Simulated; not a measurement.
A run of the program is set up as follows.

Contents of input.yaml:

```yaml
crystal:
  lattice:
    - [2.988, 0.0, 0.0]
    - [0.0, 2.988, 0.0]
    - [0.0, 0.0, 2.988]
  atoms:
    - { symbol: Pd, position: [0.5, 0.5, 0.5] }
    - { symbol: Cu, position: [0.0, 0.0, 0.0] }
hamiltonian:
  xc: pbesol
  pseudopotentials: { kind: paw }
  dispersion: d4
kpoints:
  mp_grid: { grid: [9, 9, 9] }
scf:
  occupations: { method: fermi_dirac, width: 0.05 }
output:
  forces: true
  stress: true
  eigenvalues: true
relax:
  f_tol: 0.01
  max_steps: 40
  cell: { stress_tol: 0.05 }
```

Potentials or basis: built-in PAW.

Command:

```sh
$ dft run input.yaml --threads 2 --pin off --max-ram 5632MiB --backend cpu --events-out ev --progress --plain --runs-dir out
```

Q: Estimate the relaxed cell.

A: a = 2.944 Å, b = 2.944 Å, c = 2.944 Å, α = 90.00°, β = 90.00°, γ = 90.00°.

Q: Estimate the space group after relaxing (to 0.05 Å).

A: Pm-3m (No. 221).

Step by step:
```
step  energy change (eV)  largest force (eV/Å)  volume (Å³)
   1              0.0000                0.0000        26.68
   2             -0.0298                0.0000        25.49
   3             -0.0298                0.0000        25.52
   4             -0.0291                0.0000        25.52
```

Caveat: the plane-wave basis is chosen anew once the cell has moved, so the energies of steps on either side of that aren't comparable; pairwise dispersion overbinds metals, which lowers pressure and volume; the PAW data sets come from PBE, with cores solved anew for the run's functional, which leaves a small shift of forces and pressure.

The PBEsol+D4 cell relaxation behind this (2 atoms in its input) took 2.8 s of wall time on 2 threads of Intel Xeon 6975P-C (Granite Rapids), with a peak memory of 0.35 GiB. The host was shared, so the time is rough. The program was a development build.
